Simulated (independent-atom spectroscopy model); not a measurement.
Peak areas are calculated for a homogeneous solid (computed cross sections, dipole angular factors, TPP-2M paths, tabulated binding energies of the elements, no chemical shifts). The TPP-2M gap parameter is set to 0, which shortens the paths if the solid is an insulator. The tabulated P 2p energy lies about 5 eV above that of elemental phosphorus, near the values of phosphates. Listed are full shells bound by more than 14 eV, with kinetic energy above 150 eV and area above 1 % of the strongest (a doublet is listed only if both partners pass the cuts on binding and kinetic energy, and then whole if its stronger partner passes 1 %); Auger lines and the 2s levels of N, O and F are left out, and shallow levels are bands in real solids. Conditions: photon energy 1486.7 eV, 54.7° between source and analyser; density 7.795 g/cm³.

Problem. Which composition gives this spectrum?

```tsv
binding energy (eV)	relative intensity
66.2	18.6
68.0	9.6
110.8	11.2
135.3	4.1
136.2	2.1
189.3	5.9
852.7	100.0
870.0	50.7
1008.6	30.4
```

In this model the signal per atom, relative to the largest, is 1.00 for the peak at 852.7, 0.142 for the peak at 189.3.

A. Ni₁₂P₅
B. NiP₄
C. NiP
D. Ni₃P

Solution. A. Assignments: 66.2 Ni 3p3/2, 68.0 Ni 3p1/2, 110.8 Ni 3s, 135.3 P 2p3/2, 136.2 P 2p1/2, 189.3 P 2s, 852.7 Ni 2p3/2, 870.0 Ni 2p1/2, 1008.6 Ni 2s. Intensity over signal per atom gives Ni 100.0/1.00 ≈ 100, P 5.9/0.142 ≈ 42, in the ratio 12 : 5.
